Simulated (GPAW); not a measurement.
# NbC (Niobocarbide) (Fm-3m) in GPAW: equation of state with LDA

Aim: the equation of state of NbC (Niobocarbide) with LDA.

Program: GPAW 26.7.0. These are calculated values, not measurements. Logs are shortened: lines on timing, memory, paths and dates and some standing lists are left out, and cuts for length are marked. The log counts tension as positive stress, the text compression.

## 1. Starting point

Symmetry: Fm-3m, No. 225, cubic system. The conventional cell has a = 4.469 Å, b = 4.469 Å, c = 4.469 Å, α = 90.00°, β = 90.00°, γ = 90.00°. Nb (site symmetry m-3m) has 6 C at 2.23 Å as nearest neighbours. C (site symmetry m-3m) is surrounded by 6 Nb at 2.23 Å.

## 2. Equation of state, LDA

The input, run.py:

```python
from ase.eos import EquationOfState
from ase.io import Trajectory
from ase.spacegroup import crystal
from ase.units import GPa
from gpaw import GPAW, PW, setup_paths

setup_paths.insert(0, '.')

# Nb 4a
# C 4b
atoms = crystal(['Nb', 'C'],
                basis=[[0.0, 0.0, 0.0],
                       [0.5, 0.0, 0.0]],
                spacegroup=225, setting=1,  # Fm-3m
                cellpar=[4.4691, 4.4691, 4.4691, 90.0, 90.0, 90.0],
                primitive_cell=True)

traj = Trajectory('eos.traj', 'w')
volumes, energies = [], []
for x in [0.94, 0.96, 0.98, 1.0, 1.02, 1.04, 1.06]:
    a = atoms.copy()
    a.set_cell(atoms.cell * x**(1 / 3), scale_atoms=True)
    calc = GPAW(mode=PW(800),
                xc='LDA',
                kpts={'size': (8, 8, 8), 'gamma': True},
                occupations={'name': 'fermi-dirac', 'width': 0.05},
                nbands=19,
                convergence={'density': 1e-05, 'energy': 1e-05},
                maxiter=150,
                txt=f'eos-{x:.2f}.txt')
    a.calc = calc
    energies.append(a.get_potential_energy(force_consistent=True))
    volumes.append(a.get_volume())
    p = -a.get_stress()[:3].mean() / GPa
    calc.write(f'eos-{x:.2f}.gpw')
    traj.write(a)
    print(f'{x:.2f} {volumes[-1]:10.4f} A^3 {energies[-1]:14.6f} eV {p:9.3f} GPa', flush=True)

v0, e0, B = EquationOfState(volumes, energies, eos='birchmurnaghan').fit()
print(f'V0 = {v0:.4f} A^3, E0 = {e0:.6f} eV, B0 = {B / GPa:.2f} GPa')
```

Potentials or basis: PAW data sets generated in the run's folder for this functional, pw.

Command:

```sh
$ gpaw-setup -f LDA C Nb
$ OMP_NUM_THREADS=1 python run.py
```

What it wrote:

```text
__  _  _
 | _ |_)|_||  |
 |__||  | ||/\| - 26.7.0

Input parameters:
  mode=PW(ecut=800.0),
  convergence={'density': 1e-05, 'energy': 1e-05},
  kpts=MonkhorstPack(size=(8, 8, 8), gamma=True),
  maxiter=150,
  nbands=19,
  occupations=Occupations(name='fermi-dirac', width=0.05),
  xc=XC(name='LDA')

Diagonalizing LCAO Hamiltonian
Converting LCAO to pw mode

              C

       Nb

Atoms  # Å, Bohr magnetons
|   | symbol |        x |        y |        z |    initial magnetic moments |
|---|--------|----------|----------|----------|-----------------------------|
| 0 |     Nb | 0.000000 | 0.000000 | 0.000000 | ( 0.0000,  0.0000,  0.0000) |
| 1 |      C | 2.188934 | 2.188934 | 2.188934 | ( 0.0000,  0.0000,  0.0000) |

Unit cell  # Å
| periodic |        x |        y |        z |  lengths |    angles |
|----------|----------|----------|----------|----------|-----------|
|      yes | 0.000000 | 2.188934 | 2.188934 | 3.095620 | 60.000000 |
|      yes | 2.188934 | 0.000000 | 2.188934 | 3.095620 | 60.000000 |
|      yes | 2.188934 | 2.188934 | 0.000000 | 3.095620 | 60.000000 |

Number of symmetries: 48
Symmetry operations  # r_c * U_cc + t_c -> r_c
|    | kind |            matrix            |
|----|------|------------------------------|
|  0 |  σ   |  1, 0, 0,  1, 0,-1,  1,-1, 0 |
|  1 |  C2  |  1, 0, 0,  1,-1, 0,  1, 0,-1 |
|  2 |  E   |  1, 0, 0,  0, 1, 0,  0, 0, 1 |
|  3 |  σ   |  1, 0, 0,  0, 0, 1,  0, 1, 0 |
|  4 |  C4  |  1, 0,-1,  1, 0, 0,  1,-1, 0 |
|  5 |  S6  |  1, 0,-1,  1,-1, 0,  1, 0, 0 |
|  6 |  σ   |  1, 0,-1,  0, 1,-1,  0, 0,-1 |
|  7 |  C3  |  1, 0,-1,  0, 0,-1,  0, 1,-1 |
|  8 |  S6  |  1,-1, 0,  1, 0, 0,  1, 0,-1 |
|  9 |  C4  |  1,-1, 0,  1, 0,-1,  1, 0, 0 |
| 10 |  C3  |  1,-1, 0,  0,-1, 1,  0,-1, 0 |
| 11 |  σ   |  1,-1, 0,  0,-1, 0,  0,-1, 1 |
| 12 |  σ   |  0, 1, 0,  1, 0, 0,  0, 0, 1 |
| 13 |  C4  |  0, 1, 0,  0, 1,-1, -1, 1, 0 |
| 14 |  C3  |  0, 1, 0,  0, 0, 1,  1, 0, 0 |
| 15 |  S6  |  0, 1, 0, -1, 1, 0,  0, 1,-1 |
| 16 |  C2  |  0, 1,-1,  1, 0,-1,  0, 0,-1 |
| 17 |  σ   |  0, 1,-1,  0, 1, 0, -1, 1, 0 |
| 18 |  S4  |  0, 1,-1,  0, 0,-1,  1, 0,-1 |
| 19 |  C4  |  0, 1,-1, -1, 1, 0,  0, 1, 0 |
| 20 |  C3  |  0, 0, 1,  1, 0, 0,  0, 1, 0 |
| 21 |  σ   |  0, 0, 1,  0, 1, 0,  1, 0, 0 |
| 22 |  S6  |  0, 0, 1,  0,-1, 1, -1, 0, 1 |
| 23 |  C4  |  0, 0, 1, -1, 0, 1,  0,-1, 1 |
| 24 |  S4  |  0, 0,-1,  1, 0,-1,  0, 1,-1 |
| 25 |  C3  |  0, 0,-1,  0, 1,-1,  1, 0,-1 |
| 26 |  C2  |  0, 0,-1,  0,-1, 0, -1, 0, 0 |
| 27 |  S6  |  0, 0,-1, -1, 0, 0,  0,-1, 0 |
| 28 |  S4  |  0,-1, 1,  1,-1, 0,  0,-1, 0 |
| 29 |  C4  |  0,-1, 1,  0, 0, 1, -1, 0, 1 |
| 30 |  C2  |  0,-1, 1,  0,-1, 0,  1,-1, 0 |
| 31 |  σ   |  0,-1, 1, -1, 0, 1,  0, 0, 1 |
| 32 |  C3  |  0,-1, 0,  1,-1, 0,  0,-1, 1 |
| 33 |  S6  |  0,-1, 0,  0, 0,-1, -1, 0, 0 |
| 34 |  S4  |  0,-1, 0,  0,-1, 1,  1,-1, 0 |
| 35 |  C2  |  0,-1, 0, -1, 0, 0,  0, 0,-1 |
| 36 |  C2  | -1, 1, 0,  0, 1, 0,  0, 1,-1 |
| 37 |  S6  | -1, 1, 0,  0, 1,-1,  0, 1, 0 |
| 38 |  S4  | -1, 1, 0, -1, 0, 1, -1, 0, 0 |
| 39 |  C3  | -1, 1, 0, -1, 0, 0, -1, 0, 1 |
| 40 |  S6  | -1, 0, 1,  0, 0, 1,  0,-1, 1 |
| 41 |  C2  | -1, 0, 1,  0,-1, 1,  0, 0, 1 |
| 42 |  C3  | -1, 0, 1, -1, 1, 0, -1, 0, 0 |
| 43 |  S4  | -1, 0, 1, -1, 0, 0, -1, 1, 0 |
| 44 |  C2  | -1, 0, 0,  0, 0,-1,  0,-1, 0 |
| 45 |  i   | -1, 0, 0,  0,-1, 0,  0, 0,-1 |
| 46 |  σ   | -1, 0, 0, -1, 1, 0, -1, 0, 1 |
| 47 |  C2  | -1, 0, 0, -1, 0, 1, -1, 1, 0 |

BZ-sampling:
  Number of BZ points: 512
  Number of IBZ points: 29

  Monkhorst-Pack size: [8, 8, 8]
  Monkhorst-Pack shift: [0.0625, 0.0625, 0.0625]

K-points  # in reciprocal-cell coordinates
|     |                                coordinates |     weight |
|-----|--------------------------------------------|------------|
|   0 | (  0.00000000,   0.00000000,   0.00000000) | 0.00195312 |
|   1 | (  0.12500000,   0.12500000,   0.00000000) | 0.01171875 |
|   2 | (  0.12500000,   0.12500000,   0.12500000) | 0.01562500 |
|   3 | (  0.25000000,   0.12500000,   0.12500000) | 0.02343750 |
|   4 | (  0.25000000,   0.25000000,   0.00000000) | 0.01171875 |
|   5 | (  0.25000000,   0.25000000,   0.12500000) | 0.04687500 |
|   6 | (  0.25000000,   0.25000000,   0.25000000) | 0.01562500 |
|   7 | (  0.37500000,   0.25000000,  -0.37500000) | 0.04687500 |
|   8 | (  0.37500000,   0.25000000,   0.12500000) | 0.04687500 |
|   9 | (  0.37500000,   0.25000000,   0.25000000) | 0.04687500 |
| ... |                                            |            |
|  28 | (  0.50000000,   0.50000000,   0.50000000) | 0.00781250 |

Plane wave coefficients: 1090
Cutoff: 800.0 eV

Spin-components: 1 (collinear spins)
Bands:           19
Projectors:      11
Spin-degeneracy: 2
Datatype:        complex128

Parallelization:
  kpt:    1
  domain: 1
  band:   1

Density:
  Valence electrons: 17.0
  Components: 1
  Grid points: [21 21 21]
  Charge: 0.0  # |e|

Potential:
  Grid points: [21 21 21]

species:
  Nb:
    name:    Niobium
    Z:       41.0
    valence: 13
    core:    28
    charge:  0.0  # [|e|]
    compensation charges:
      type: gauss
      rc: 0.40  # [Å]
      lmax: 2
    cutoffs:
      filter: 2.35  # [Å]
      core: 1.51  # [Å]
    projectors
    | kind |    occ | energy [eV] | rcut [Å] |
    |------|--------|-------------|----------|
    |   4s |  2.000 |     -58.430 |    1.323 |
    |   5s |  1.000 |      -4.193 |    1.323 |
    |   4p |  6.000 |     -34.616 |    1.323 |
    |   5p |  0.000 |      -1.221 |    1.323 |
    |   4d |  4.000 |      -3.208 |    1.244 |
    |    d |        |      24.003 |    1.244 |

    Using partial waves for Nb as LCAO basis

  C:
    name:    Carbon
    Z:       6.0
    valence: 4
    core:    2
    charge:  0.0  # [|e|]
    compensation charges:
      type: gauss
      rc: 0.20  # [Å]
      lmax: 2
    cutoffs:
      filter: 1.14  # [Å]
      core: 1.14  # [Å]
    projectors
    | kind |    occ | energy [eV] | rcut [Å] |
    |------|--------|-------------|----------|
    |   2s |  2.000 |     -13.639 |    0.635 |
    |   2p |  2.000 |      -5.414 |    0.635 |
    |    s |        |      13.573 |    0.635 |
    |    p |        |      21.797 |    0.635 |
    |    d |        |       0.000 |    0.635 |

    Using partial waves for C as LCAO basis

Reference energy: -104814.332605  # eV

eigensolver:
  PPCG
  Converge bands: occupied
  niter=2

density mixing:
  MSR1-Mixer
  Pratt-step length: 0.05
  Maximum mixing coefficient: 0.75
  Old densities: 10
  SVD Regularization: 0.005
  Good broyden scale: 1.0
  Trust region scale: 1.0
  Backstep threshold: 4.0
  History deletion threshold: 6.0
  Fourier metric: weight=20.0, sigma=0.015

occupation numbers:
  Fermi-Dirac:
    width: 0.0500  # eV

poisson solver:
  ecut: 6400.0  # eV

xc functional:
  name: None

convergence criteria:
- Maximum integral of absolute [dens]ity change: 1e-05 electrons / valence electron
- Maximum [total energy] change in last 3 cyles: 1e-05 eV / valence electron
- Maximum integral of absolute [eigenst]ate change: 4e-08 eV^2 / valence electron
maximum number of iterations: 150

SCF iterations
|iter     | |      energy | eigst |  dens |
|---------|-|-------------|-------|-------|
|iter:   1| |  -26.730652 | +0.15 |       |
|iter:   2| |  -25.596211 | -2.17 | -0.74 |
|iter:   3| |  -22.914638 | -1.13 | -0.81 |
|iter:   4| |  -22.898705 | -3.00 | -1.64 |
|iter:   5| |  -22.895433 | -3.29 | -1.88 |
|iter:   6| |  -22.895223 | -5.04 | -2.87 |
|iter:   7| |  -22.895230 | -6.60 | -3.41 |
|iter:   8| |  -22.895230c| -7.94c| -4.11 |
|iter:   9| |  -22.895231c| -8.18c| -5.14c|

Converged in 9 steps
Energy contributions relative to reference atoms: (reference = -104814.332605)

Energy contributions:
  Kinetic:          16.999050
  Coulomb:         -20.626234
  Zero:             -0.196838
  External:          0.000000
  Xc:              -19.068116
  Entropy:          -0.006184
  Spinorbit:         0.000000
  ----------------------------
  Free energy:     -22.898323
  Extrapolated:    -22.895231

dipole moment: (-16.055386, -16.055386, -16.055386)  # |e|*Ang

Fermi level: 14.126
Eigenvalues  # (at kpt = [0.000, 0.000, 0.000])
| band index |      eig [eV] | occ [0-2] |
|------------|---------------|-----------|
|          0 |       -41.513 |     2.000 |
|        ... |               |           |
|          3 |       -17.259 |     2.000 |
|          4 |         0.390 |     2.000 |
|          5 |        12.550 |     2.000 |
|          6 |        12.550 |     2.000 |
|          7 |        12.550 |     2.000 |
|          8 |        13.731 |     1.999 |
[... 8 lines left out ...]
|         17 |        37.381 |     0.000 |
|         18 |        41.599 |     0.000 |

No gap
No difference between direct/indirect transitions

Stress tensor  # eV/Ang^3
|         x |         y |         z |
|-----------|-----------|-----------|
| -0.056480 |  0.000000 |  0.000000 |
|  0.000000 | -0.056480 |  0.000000 |
|  0.000000 |  0.000000 | -0.056480 |

# Writing to eos-0.94.gpw (mode='')
```

It took 78 s on 1 thread of Intel Xeon Platinum 8488C (Sapphire Rapids), shared host; peak memory 0.27 GiB.

Results:

* Equilibrium volume: 10.77 Å³/atom
* Bulk modulus: 334 GPa
* Pressure derivative of the bulk modulus: 4.2

Energy against volume, from the lowest point:
```
volume (Å³/atom)  energy (meV/atom)
          10.488               7.65
          10.711               0.00
          10.934               2.28
          11.158              13.45
          11.381              32.62
          11.604              58.99
          11.827              91.77
```

LDA usually gives volumes a few per cent too small. Zero-point motion and thermal expansion aren't in these numbers.
